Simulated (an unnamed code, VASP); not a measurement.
**Cross-check of ZnO between VASP and the unnamed code**

One calculation is typed for both programs; each brings its own data sets. How far apart do they land? The cell is taken from a series of runs on this material, whose earlier steps may have relaxed, scaled, displaced or heated it; both programs get it as it stands.

Program: the unnamed code. Level of theory: plane waves, with VASP 6.6.1 beside it; HSE06. Results are calculated unless marked as measured.

In doubt: the hybrid run may have settled on a false gap or state, so the values of those runs are not to be relied on.

### Step 1. Starting point

The cell holds 128 atoms: 64 Zn and 64 O. Its edges and angles: a = 15.296 Å, b = 15.296 Å, c = 12.267 Å, α = 125.4°, β = 125.4°, γ = 94.0°. It derives from ZnO (ZnO (P6_3mc)). Nearest the centre at fractional (0.407, 0.282, 0.375): Zn12 at 1.15 Å, O106 at 1.60 Å, O71 at 1.60 Å, Zn8 at 2.15 Å, Zn1 at 2.56 Å, Zn2 at 2.56 Å, O68 at 2.79 Å, O67 at 2.79 Å. The cell carries charge +1.

### Step 2. The unnamed code: single point, HSE06

The unnamed code runs on its default PAW (the set named soft_2) files.

A single point takes one fixed geometry, so differences don't come from the geometry; what else differs is listed under the comparison.

input.yaml

```yaml
crystal:
  lattice:
    - [-9.69138285, 5.5953225, 10.4280881]
    - [9.69138285, -5.5953225, 10.4280881]
    - [3.23046095, 5.5953225, -10.4280881]
  atoms:
    - { symbol: Zn, position: [0.208494, 0.041828, 0.0] }
    - { symbol: Zn, position: [0.208494, 0.291828, 0.25] }
    - { symbol: Zn, position: [0.458494, 0.041828, 0.25] }
[... 1 atom line left out ...]
    - { symbol: Zn, position: [0.166828, 0.083494, 0.25] }
    - { symbol: Zn, position: [0.166828, 0.333494, 0.0] }
    - { symbol: Zn, position: [0.416828, 0.083494, 0.0] }
    - { symbol: Zn, position: [0.416828, 0.333494, 0.25] }
[... 3 atom lines left out ...]
    - { symbol: O, position: [0.30325, 0.386583, 0.25] }
    - { symbol: O, position: [0.011583, 0.17825, 0.0] }
    - { symbol: O, position: [0.011583, 0.42825, 0.25] }
    - { symbol: O, position: [0.261583, 0.17825, 0.25] }
    - { symbol: O, position: [0.261583, 0.42825, 0.0] }
[... 5 atom lines left out ...]
    - { symbol: Zn, position: [0.166828, 0.333494, 0.5] }
[... 4 atom lines left out ...]
    - { symbol: O, position: [0.30325, 0.136583, 0.5] }
[... 3 atom lines left out ...]
    - { symbol: O, position: [0.261583, 0.17825, 0.75] }
[... 10 atom lines left out ...]
    - { symbol: O, position: [0.05325, 0.886583, 0.0] }
    - { symbol: O, position: [0.30325, 0.636583, 0.0] }
[... 2 atom lines left out ...]
    - { symbol: O, position: [0.011583, 0.92825, 0.25] }
[... 2 atom lines left out ...]
    - { symbol: Zn, position: [0.208494, 0.541828, 0.5] }
[... 5 atom lines left out ...]
    - { symbol: Zn, position: [0.416828, 0.583494, 0.5] }
[... 1 atom line left out ...]
    - { symbol: O, position: [0.05325, 0.636583, 0.75] }
[... 3 atom lines left out ...]
    - { symbol: O, position: [0.011583, 0.67825, 0.5] }
[... 3 atom lines left out ...]
    - { symbol: Zn, position: [0.708494, 0.041828, 0.0] }
[... 1 atom line left out ...]
    - { symbol: Zn, position: [0.958494, 0.041828, 0.25] }
    - { symbol: Zn, position: [0.958494, 0.291828, 0.0] }
    - { symbol: Zn, position: [0.666828, 0.083494, 0.25] }
[... 1 atom line left out ...]
    - { symbol: Zn, position: [0.916828, 0.083494, 0.0] }
[... 1 atom line left out ...]
    - { symbol: O, position: [0.55325, 0.136583, 0.25] }
[... 1 atom line left out ...]
    - { symbol: O, position: [0.80325, 0.136583, 0.0] }
[... 4 atom lines left out ...]
    - { symbol: O, position: [0.761583, 0.42825, 0.0] }
[... 1 atom line left out ...]
    - { symbol: Zn, position: [0.708494, 0.291828, 0.75] }
[... 5 atom lines left out ...]
    - { symbol: Zn, position: [0.916828, 0.333494, 0.75] }
[... 5 atom lines left out ...]
    - { symbol: O, position: [0.511583, 0.42825, 0.75] }
[... 2 atom lines left out ...]
    - { symbol: Zn, position: [0.708494, 0.541828, 0.0] }
[... 3 atom lines left out ...]
    - { symbol: Zn, position: [0.666828, 0.583494, 0.25] }
    - { symbol: Zn, position: [0.666828, 0.833494, 0.0] }
[... 1 atom line left out ...]
    - { symbol: Zn, position: [0.916828, 0.833494, 0.25] }
[... 1 atom line left out ...]
    - { symbol: O, position: [0.55325, 0.886583, 0.0] }
[... 1 atom line left out ...]
    - { symbol: O, position: [0.80325, 0.886583, 0.25] }
    - { symbol: O, position: [0.511583, 0.67825, 0.0] }
    - { symbol: O, position: [0.511583, 0.92825, 0.25] }
[... 1 atom line left out ...]
    - { symbol: O, position: [0.761583, 0.92825, 0.0] }
[... 2 atom lines left out ...]
    - { symbol: Zn, position: [0.958494, 0.541828, 0.75] }
[... 5 atom lines left out ...]
    - { symbol: O, position: [0.55325, 0.636583, 0.75] }
[... 5 atom lines left out ...]
    - { symbol: O, position: [0.761583, 0.67825, 0.75] }
    - { symbol: O, position: [0.761583, 0.92825, 0.5] }
  host:
    repeats: [2, 2, 2]
    atoms:
      - { symbol: Zn, position: [0.416988, 0.083655, 0.0] }
      - { symbol: Zn, position: [0.416988, 0.583655, 0.5] }
      # ... 14 more atoms of the perfect host
total_charge: 1
basis:
  ecutwfc: 420
  xc_grid: 2
hamiltonian:
  xc: hse06
kpoints:
  mp_grid: { grid: [1, 1, 1] }
magnetization:
  spin_polarized: true
  initial_magnetization: 1
  spin_locking: { lock_magnetization: hard }
scf:
  occupations: { method: fermi_dirac, width: 0.01 }
  max_iter: 80
  lower_state_search: "off"
output:
  forces: true
  charged_corrections:
    epsilon: [5.3, 5.3, 5.35]
    static_epsilon: [10.12, 10.12, 10.98]
    defect_position: [0.407443, 0.282443, 0.375]
  eigenvalues: true
  eigenstates: { localisation: true }
  efg: {}
checkpoint:
  write: "../qp1_M1_ideal.hyb.run"
  compress: false
  write_wavefunctions: true
  write_every: 100000
```

Launch:

```sh
dft run input.yaml --threads 32 --pin off --max-ram 84787MiB --backend cuda --events-out ev --progress --plain --runs-dir out --max-vram 78GiB
```

Numbers of over 12 decimals in the logs are rounded to 6 here.

Output:

```text
Engine: dft, aarch64-unknown-linux-gnu
Pseudopotentials: kind: paw
Pseudopotential: Zn, paw, valence charge 12, recommended cutoff 420 eV (normal), Zn.paw
Pseudopotential: O, paw, valence charge 6, recommended cutoff 420 eV (normal), O.paw
Functional definition: HSE06
  parameter a = 0.25
  parameter omega = 0.11/bohr
  exchange = pbe_x - a*pbe_x_sr(omega) + a*exact_x_sr(omega)
  correlation = pbe_c
[...]
Crystal: 128 atoms, lattice volume = 1507.941 Å³
Basis set: ecut = 420 eV, 29507 PW (Γ), exchange–correlation on 216×216×180 points (8 copies of the dense FFT grid, shifted against one another)
Bands: 704, of which v1, the nominal top of the filled ones, is band 576 counted from 1 (575 counted from 0)
Symmetry: 128 space group operations
Space group: P63mc (ITA 186), of the structure as read, at distance tolerance 1.1e-4 Å
Magnetic group: BNS 186.203 (UNI 1433), of the structure as read, at distance tolerance 1.1e-4 Å
k-points: 1
Non-local potential: Zn, projectors of the file, l = 0: 2, l = 1: 2, l = 2: 3, l = 3: 1
Non-local potential: O, projectors of the file, l = 0: 2, l = 1: 2, l = 2: 1
PAW form: soft (Blöchl's): semilocal exchange-correlation on the pseudo side does not see the compensation charge
PAW frozen core: Zn, regenerated for the run's functional, and the local potential with it (the file was generated under x = pbe(κ = 0.804, μ = 0.219515), c = pbe(β = 0.066725))
PAW frozen core: O, regenerated for the run's functional, and the local potential with it (the file was generated under x = pbe(κ = 0.804, μ = 0.219515), c = pbe(β = 0.066725))
PAW one-centre angular grid: Zn, 590 points (default); XC on 64 Gauss nodes
PAW one-centre angular grid: O, 110 points (default); XC on 96 Gauss nodes
Initial density: superposition of atomic densities (chi_scale 0.1, normalization cell, long waves kept (reshape's long-wave potential 0.00 eV rms))
Starting moments: Σ|m| = 1 μB on 128 of 128 sites
Initial wavefunctions: pseudopotential atomic-orbital guess
[...]
Functional: x = pbe(κ = 0.804, μ = 0.219515), c = pbe(β = 0.066725), warm-up for x = pbe(κ = 0.804, μ = 0.219515) + 0.25 (exact − pbe) at short range (hse, ω = 0.207870 Å⁻¹), c = pbe(β = 0.066725); HSE06 as pw.x's `hse` composes it (authors' and Libxc's form: `xc: wpbeh`)
iter 1 solved again at ethr=8.14e-3 eV; its pass at ethr=1.00e-1 eV (dr2=9.37e1 eV) is discarded
SCF iter   1: F=—  HF=-248796.552344 eV  |Δ(HF+E_count)|=         —  Δρ=5.33e-2 (↑5.25e-2 ↓5.33e-2)  dr2=9.16e1  dr2_m=6.89e-3  M=1.000 μB ∫|m|=1.035 μB  Hψ=7749
preconditioner: auto → none  [insulator: Δε(μ)=1.402 eV  Ē_g=14.098 eV  σ=0.010 eV  W_gap=0.51  n_scr=456 (ndim 8)  ℏωp=32.4 eV  f_vac=0.000  D(μ)=52.13/eV (n_scr^D=380)]
SCF iter   2: F=—  HF=-248766.616724 eV  |Δ(HF+E_count)|=    2.99e1  Δρ=2.22e-2 (↑2.20e-2 ↓2.22e-2)  dr2=1.62e1  dr2_m=2.06e-3  M=1.000 μB ∫|m|=1.056 μB  Hψ=3305
preconditioner: auto → Kerker (q_TF=auto, 2.608 Å⁻¹)  [metal: Δε(μ)=0.000 eV  Ē_g=13.112 eV  σ=0.010 eV  W_gap=0.00  n_scr=456 (ndim 8)  ℏωp=32.4 eV  f_vac=0.005  D(μ)=50.04/eV (n_scr^D=356)]
spin=Collinear: Kerker preconditioning applied to the charge; magnetization (m = ρ↑ − ρ↓) channel mixes plain (no charge-response kernel on spin).
SCF iter   3: F=—  HF=-248763.529371 eV  |Δ(HF+E_count)|=    3.09e0  Δρ=7.86e-3 (↑7.84e-3 ↓7.86e-3)  dr2=2.24e0  dr2_m=5.74e-4  M=1.000 μB ∫|m|=1.095 μB  Hψ=3626
[...]
SCF iter   6: F=—  HF=-248763.528126 eV  |Δ(HF+E_count)|=   3.24e-2  Δρ=5.40e-4 (↑5.40e-4 ↓5.35e-4)  dr2=9.34e-3  dr2_m=3.27e-7  M=1.000 μB ∫|m|=1.158 μB  Hψ=6944
eigensolver tolerance schedule: the retry pair's looser diagonalisation over-reported the residual by 0.37 of it (diagonalisation noise at 0.41 of the residual, at the tolerance the schedule requests for it); recorded, not acted on — ethr = c·dr2/N_el stays at c = 1.0e-1
SCF iter   7: F=—  HF=-248763.534726 eV  |Δ(HF+E_count)|=   6.60e-3  Δρ=4.37e-4 (↑4.21e-4 ↓4.37e-4)  dr2=7.20e-3  dr2_m=9.09e-7  M=1.000 μB ∫|m|=1.159 μB  Hψ=4250
[...]
SCF 1 converged in 15 iterations: F = -248763.533907 eV  dr2 = 6.29e-11
[...]
SCF 2 converged in 11 iterations: F = -248753.990417 eV  dr2 = 1.71e-8
[...]
hybrid outer 1: dexx = +5.929e-1 eV, tail = 5.93e-1 eV
[...]
SCF 3 converged in 9 iterations: F = -248754.644457 eV  dr2 = 3.55e-11
[...]
hybrid outer 2: dexx = +6.842e-3 eV, tail = 6.84e-3 eV, Δε = 2.28e-2 eV (about 4.54e-3 eV left of the loop's levels), ΔF = 3.32e-3 eV/Å (tail 1.97e0)
[...]
SCF 4 converged in 4 iterations: F = -248754.652151 eV  dr2 = 8.37e-8
[...]
hybrid outer 3: dexx = +2.705e-4 eV, tail = 2.70e-4 eV, Δε = 2.48e-3 eV (about 1.45e-3 eV left of the loop's levels), ΔF = 8.98e-4 eV/Å (tail 5.24e-1)
[...]
SCF 5 converged in 5 iterations: F = -248754.653137 eV  dr2 = 4.47e-8
[...]
hybrid outer 4: dexx = +2.865e-3 eV, tail = inf eV, first dr2_mag = 3.52e-4 eV (risen), Δε = 5.27e-3 eV (no sum), ΔF = 1.73e-3 eV/Å (tail inf)
[...]
hybrid outer 5: dexx = +2.526e-2 eV, tail = 3.03e0 eV, first dr2_mag = 1.85e-3 eV (risen), Δε = 9.49e-2 eV (about 1.88e1 eV left of the loop's levels), ΔF = 2.98e-3 eV/Å (tail 5.92e-1)
[...]
SCF iter   7: F=-248754.686628 eV  HF=-248754.686628 eV  |Δ(HF+E_count)|=   1.80e-9  Δρ=4.62e-8 (↑2.95e-8 ↓4.62e-8)  dr2=4.82e-11  dr2_m=1.02e-11  M=1.000 μB ∫|m|=1.388 μB sched 1.00e-12)  Hψ=2567
SCF 7 converged in 7 iterations: F = -248754.686628 eV  dr2 = 4.82e-11
[...]
hybrid outer 6: dexx = +2.463e-6 eV, tail = 1.47e-8 eV, Δε = 5.97e-3 eV (about 2.06e-4 eV left of the loop's levels), ΔF = 1.41e-3 eV/Å (tail 1.34e-4)
WARN: the filled states extend beyond the cell (their overlap across the Brillouin zone is 0.000, against 0 in a metal and nearly 1 for localised states). With one k-point a hybrid's gap, moments and forces can then be wrong. Use a denser k-mesh, or a larger cell for a defect
this state was not tested for a lower state beside it, because the functional holds exact exchange (a hybrid, or Hartree-Fock), whose exchange loop this test does not read (fock_operator); the stability check (scf.self_checks: high) cannot read this state: a pseudopotential is PAW: the check reads norm-conserving sets alone
hybrid SCF converged: 6 outer / 42 inner (+15 warm-up), last move |dexx| = 2.46e-6 eV, tail = 1.47e-8 eV
Magnetization: 1.0000 μB (576.0000 up, 575.0000 down)
Absolute magnetization: 1.4026 μB (∫|ρ↑−ρ↓|, with the PAW one-centre terms)
Spin contamination: 0.0011 ħ² per cell (⟨S²⟩ above its minimum at these occupations)
Per-site moments (μB) at R_I (Å): [(0.00338313, 0.812165), (0.00338313, 0.812165), (0.00338313, 0.812165), (0.00338313, 0.812165), (0.00338313, 0.812165), (0.00338313, 0.812165), (0.00338313, 0.812165), (0.00338313, 0.812165), (0.013866, 0.81216
Free energy (F): -248754.686628 eV
Frozen-core exchange: fock
Harris-Foulkes:  -248754.686628 eV  (|F-HF|=0.00e0)
Internal energy: -248754.686613 eV  (E = F + TS)
E sigma→0 (E₀):  -248754.686620 eV
Entropy (-TS):   -0.000015 eV (-0.000 meV/atom)
Fermi energy:    6.169723 (↑ 7.356617, ↓ 6.168306) eV
--- Per-component energies (eV) ---
  E_band       = -142.800240
  E_kinetic    = 19623.968781
  E_local      = -128259.574803  (includes V_loc(G=0)·N_el)
  E_nonlocal   = 42923.776181
  E_hartree    = 53068.527278
  E_xc         = -10685.072877
  E_vxc        = -7377.337758  (∫ρ·V_xc dr)
  E_exx        = -3926.030617  (= α·E_x^exact, valence–valence)
  E_paw        = -126412.693963  (= ΣΔE_a)
  E_vpaw       = -25338.760017  (= ΣTr[D̂ρ^β])
  E_aug_tail   = 0.133253  (compensation charges beyond the density's cutoff)
  E_ewald      = -95127.016246
  E_core_change = 39.296440  (= ΣΔE_core)
  E_smearing   = -0.000015  (= −TS)
  E_closure    = -0.000040  (closes the sum)
  E_deformation_potential = 14.203797  (in the stress; not in F)
  Σ components = -248754.686628   (vs F -248754.686628, Δ=0.00e0)
--- Forces (eV/Å), atoms counted from 1 ---
  atom   1  Zn    -0.00410407     0.00236948    -0.01477251
  atom   2  Zn    -0.00410407     0.00236948    -0.01477251
  atom   3  Zn    -0.00410407     0.00236948    -0.01477251
  atom   4  Zn    -0.00410407     0.00236948    -0.01477251
  atom   5  Zn     0.00410407    -0.00236948    -0.01477251
  atom   6  Zn     0.00410407    -0.00236948    -0.01477251
  [... 122 more lines of this table ...]
  max |Σ_I F_I| component: 5.02e-6 eV/Å
--- PAW observables at the nuclei: V_zz in 10²¹ V/m², potentials from the cell's mean, atoms counted from 1 ---
  atom   1  Zn V_zz =    +0.391732   η = 0.2164   by run symmetry: allowed
            electrostatic potential = -3946.334986 V   contact ρ = 166394.916108 e/Å³   contact ρ_s (e/Å³): all electrons -0.107946, valence -0.100781
  atom   2  Zn V_zz =    +0.391732   η = 0.2164   by run symmetry: allowed
            electrostatic potential = -3946.334986 V   contact ρ = 166394.916108 e/Å³   contact ρ_s (e/Å³): all electrons -0.107946, valence -0.100781
  atom   3  Zn V_zz =    +0.391732   η = 0.2164   by run symmetry: allowed
            electrostatic potential = -3946.334986 V   contact ρ = 166394.916108 e/Å³   contact ρ_s (e/Å³): all electrons -0.107946, valence -0.100781
  [... 250 more lines of this table ...]
--- Charged-cell corrections in eV (Makov–Payne, q = +1.000 e, ε = [5.300, 5.300, 5.350] of the electrons, [10.120, 10.120, 10.980] with the ions) ---
  F (periodic)     = -248754.686628  (uncorrected; the corrections below are reported, never added to it)
  E_corr1          = +0.340474  (monopole, q²α_M/2ε̄L, of the cell on which ε is isotropic)
  F Makov-Payne    = n/a  (the rows are of the electrons' constant alone; dft place-levels tells what screens the charge)
  no potential alignment in this run, which stands beside a crystal: run the host's input off dft write-host-input, and read the two finished runs by dft place-levels (neither reads a slab, a wire or a sheet, whose cell leaves a vacuum)
--- Band table (eV) ---
  k-point 0 ↑: bands = ["-13.4699", "-13.1497", "-13.1497", "-13.1016", "-13.1016", "-13.0676", "-13.0676", "-13.0676", "-13.0676", "-13.0676", "-13.0676", "-13.0676", "-13.0676", "-12.8684", "-12.868
  k-point 0 ↓: bands = ["-13.4412", "-13.1186", "-13.1186", "-13.0714", "-13.0714", "-13.0370", "-13.0370", "-13.0370", "-13.0370", "-13.0370", "-13.0370", "-13.0370", "-13.0370", "-12.8365", "-12.836
```

Run time: 45 s. Hardware: 1 × NVIDIA GB200 (shared by up to 2 runs) with 32 threads of Arm Neoverse V2, shared host; peak memory 3.6 GiB.

The column dr2 measures how far the density is from self-consistency, as an energy; F and HF (Harris–Foulkes) agree once it is small.

(Continued in part 2 of 2.)

[Lines on the potential files, build, host, timing and source positions are cut from VASP's logs without a mark.]

[Logs are printed without paths, hosts, clocks, repeated set-up lines and the standing remarks that a program may print on its own settings, such as how far it seeks lower states.]

[Hosts, paths, dates, database ids (printed as entryN), source tags and the programs' standing remarks are cut or masked in the printed files.]

[VASP runs that did not converge can be left out without a line of their own.]
